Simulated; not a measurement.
Runs of the program on CSO. Symmetry: R3m, No. 160, trigonal system. Conventional cell: a = 6.588 Å, b = 6.588 Å, c = 6.071 Å, α = 90.00°, β = 90.00°, γ = 120.00°. S (site symmetry 3m) is surrounded by 1 C at 1.56 Å. O (site symmetry 3m) is surrounded by 1 C at 1.18 Å. C (site symmetry 3m) is surrounded by 1 O at 1.18 Å. The cell comes from a database or a generator and needn't be the stable form of this composition.

```tsv
task	level	cutoff (eV)	gap on the mesh (eV)	pressure (GPa)	V0 of scaled cells (Å³/atom)	B0 (GPa)	largest force (eV/Å)
equation of state	PBEsol	-	-	-	25.08	(a)	-
band structure	PBEsol	788	(b)	-0.7	-	-	0.99
band structure	r2SCAN	787	5.37	-1.8	-	-	1.62
equation of state	r2SCAN	-	-	-	24.66	68	-
equation of state	LDA	-	-	-	24.45	68	-
```

Alike in all rows: potentials or basis all-electron LAPW, scalar-relativistic; no spin polarisation; cell as given; k mesh 7 × 7 × 7; smearing fermi-dirac 0.05 eV; basis error allowed 0.002 eV/atom.

Estimate the missing entries.

(a) 65; (b) 4.91.

Caveats: the cell was scaled at fixed shape and fractional positions, which overstates the stiffness of a crystal with free parameters, most of all of layers and chains (some runs); forces of over 1 eV/Å show positions far from the minimum, so gaps and moduli don't describe the material at rest (some runs).

A k mesh can miss the band edges.

Wall times with 3 atoms in the input: PBEsol band structure, 77 s; r2SCAN band structure, 2 min; PBEsol equation of state, 8.1 min; r2SCAN equation of state, 9.3 min; LDA equation of state, 9.4 min. They ran on 2 threads of AMD EPYC 7R43 (Zen 3) or Intel Xeon Platinum 8375C (Ice Lake). This isn't a like-for-like benchmark. The hosts were shared with other jobs. The program was a development build.
